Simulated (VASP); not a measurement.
PbAu2:

```
CELL_PARAMETERS angstrom
0.00000 3.96350 3.96350
3.96350 0.00000 3.96350
3.96350 3.96350 0.00000
ATOMIC_POSITIONS crystal
Pb 0.75000 0.75000 0.75000
Pb 0.50000 0.50000 0.50000
Au 0.12500 0.62500 0.12500
Au 0.12500 0.12500 0.62500
Au 0.62500 0.12500 0.12500
Au 0.12500 0.12500 0.12500
```

Base run:

```yaml
Program: VASP 6.6.1
Functional: SCAN
Potentials_or_basis: VASP PAW PBE potentials, release 64 (Pb_d, Au)
Cutoff: 520 eV
k_mesh: 6 × 6 × 6
Occupations: fermi-dirac, width 0.05 eV
Spin: no spin polarisation
```

Its results: pressure 1.9 GPa.

Problem. The run is repeated on the same cell with these changes: functional from SCAN to PBE; occupations from fermi-dirac, width 0.05 eV to gaussian, width 0.012 eV. What comes out?

Solution. Pressure 7.1 GPa.

Caveats: the PAW data sets were made with another functional, which shifts forces and pressure a little (some runs).

Wall time of the runs with 6 atoms in the input: PBE single point, 60 s; SCAN band structure, 20 min. They ran on one MPI rank of Intel Xeon 6975P-C (Granite Rapids). The times give a sense of scale, and aren't a controlled comparison. The hosts were shared with other jobs.
